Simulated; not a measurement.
The system is ZrS.

```
Zr S
1.0
     0.00000    2.62500    2.62500
     2.62500    0.00000    2.62500
     2.62500    2.62500    0.00000
Zr S
1 1
Direct
  0.00000 0.00000 0.00000
  0.50000 0.50000 0.50000
```

Base run:

- Program: an electronic-structure code
- Functional: PBE
- Potentials or basis: all-electron LAPW, scalar-relativistic
- Cutoff: 212 eV (chosen from the basis error)
- Basis error allowed: 0.001 eV/atom
- k mesh: 9 × 9 × 9
- Occupations: gaussian, width 0.021 eV
- Spin: no spin polarisation

Its results: pressure -1.7 GPa.

Q: The run is repeated on the same cell with these changes: functional from PBE to LDA; occupations from gaussian, width 0.021 eV to fermi-dirac, width 0.05 eV. What comes out?

A: Pressure -9.1 GPa.

Of two timed runs behind this (inputs of 2 atoms), the shorter needed 4.5 s of wall time and the longer 7.6 s, on one thread of Arm Neoverse V2 or Intel Xeon 6975P-C (Granite Rapids). The hosts were shared, and the program was a development build.
